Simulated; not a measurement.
NbN (P6_3/mmc), two-dimensional strain map

These are results of DFT PBE, scalar-relativistic, plane waves, PAW, not measurements. Cutoff 420 eV, Γ-centred 18×18×10 k-points, Gaussian smearing of 0.15 eV. No spin polarisation. Energies are free energies at this smearing, counted from the undisturbed cell; pressure is positive in compression.

Reference structure (as given, not relaxed at this level; it stands at 5.4 GPa; this form isn't the usual structure):

```xyz
4
Lattice="2.9670 0.0000 0.0000 -1.4835 2.5695 0.0000 0.0000 0.0000 5.5380" Properties=species:S:1:pos:R:3 pbc="T T T"
Nb    0.0000    1.7130    1.3845
Nb    1.4835    0.8565    4.1535
N     0.0000    0.0000    0.0000
N     0.0000    0.0000    2.7690
```

The cell is strained by p along both x and y and by q along z, fractional coordinates fixed. Points are written (p, q).

Energy above the undisturbed cell in meV/atom (a dash: not computed):

```
 p \ q  -0.080  -0.040  0.000  0.040  0.080
-0.080   921.0   649.7  487.8  415.2  416.3
-0.040   418.8   224.6  125.8  106.1  150.8
 0.000   183.5    51.0    0.0   18.4   93.6
 0.040   145.4    63.4   50.5   96.8  192.9
 0.080   250.9   209.3  227.7  295.8  406.2
```

Pressure in GPa:

```csv
p \ q,-0.080,-0.040,0.000,0.040,0.080
-0.080,148.8,114.3,86.2,63.3,44.5
-0.040,84.9,59.2,38.5,21.9,8.5
0.000,39.9,20.7,5.4,-6.6,-16.0
0.040,8.7,-5.7,-16.9,-25.5,-32.1
0.080,-12.4,-23.2,-31.4,-37.5,-42.0
```

Run times: 25 of the runs behind this (PBE single point; inputs of 4 atoms) took 2.2 to 4 s of wall time each (median 2.6 s), on one thread (processor not recorded). The program was a development build.
